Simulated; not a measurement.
Clean, relaxed (101) surface of C, space group C2/m (No. 12) (top face towards +c; atoms held fixed, by place in the list: 1, 2, 3, 4, 5, 6, 7):

```
CELL_PARAMETERS angstrom
2.45886 0.00000 0.00000
0.00000 6.72976 0.00000
0.00000 0.00000 24.26789
ATOMIC_POSITIONS crystal
C 0.50000 0.64459 0.35026
C 0.00000 0.55577 0.36603
C 0.00000 0.37805 0.39754
C 0.50000 0.28922 0.41331
C 0.50000 0.11150 0.44483
C 0.00000 0.02267 0.46060
C 0.00000 0.84495 0.49211
C 0.50000 0.75641 0.50794
C 0.50000 0.57892 0.53970
C 0.00000 0.49055 0.55541
C 0.00000 0.31016 0.58634
C 0.50000 0.22127 0.60110
C 0.50000 0.03250 0.63127
C 0.00000 0.95054 0.64355
```

Computed with DFT PBEsol, scalar-relativistic, plane waves, PAW. Cutoff 420 eV; k points 11×4×1 on the computed 14-atom cell (Γ-centred); Gaussian smearing, width 0.05 eV; no spin polarisation. The cell repeats along c with a dipole correction in the vacuum.

With the adsorbate the run is spin-polarised, so any moments that the slab's own atoms take up count into E_ads.

H (atom) is adsorbed on the top face, one adsorbate per 16.5 Å², and relaxed from 3 starting sites (fractions of a and b). E_ads counts from the clean slab and the free adsorbate (spin-polarised where it has unpaired electrons); negative means bound. Heights count from the highest slab atom after relaxation. Δp counts per cell along +c. Bonded neighbours lie within 1.25 times the sum of covalent radii (1.35 for H) and, on that scale, within 12 % of the closest. With the adsorbate the cell is lengthened along c to keep the vacuum.

```json
{"start": "top (C) at (0.00, 0.95)", "ends at": "(0.00, 0.82), 1 bonded neighbour (C)", "E_ads (eV)": "-5.74", "height (Å)": "0.58", "shortest contact": "H–C 1.09 Å", "Δp (e·Å)": "+0.021"}
{"start": "hollow (C-C-C) at (0.50, 0.64), 1.0 Å under the top layer", "ends at": "(0.50, 0.83), 0 bonded neighbours", "E_ads (eV)": "-2.70", "height (Å)": "0.50", "shortest contact": "H–C 1.55 Å", "Δp (e·Å)": "-0.018"}
{"start": "bridge (C-C) at (0.50, 0.95)", "ends at": "(0.50, 0.83), 0 bonded neighbours", "E_ads (eV)": "-2.68", "height (Å)": "0.51", "shortest contact": "H–C 1.55 Å", "Δp (e·Å)": "-0.019"}
```

Among the sites tried, the lowest end comes from the top (C) at (0.00, 0.95) start; other sites may lie lower.

Each end is the local minimum or symmetric point that its start leads to. The slab is only 7.3 Å thick, so the energies aren't converged with thickness.

For at least one of the starts the bottom face's work function also shifts by over 0.1 eV: the slab is too thin to screen the adsorbate, so the work functions aren't converged with thickness.

The ends differ in their magnetic moment (1.4, -1.0, 1.4 μB a cell), so part of the order can come from the spin state that each run reached.

The reference crystal is a form of C, which isn't its usual structure.

Cost: 4 runs of about 26 core-minutes in all, on AMD EPYC 9R45 (Zen 5) (shared hosts).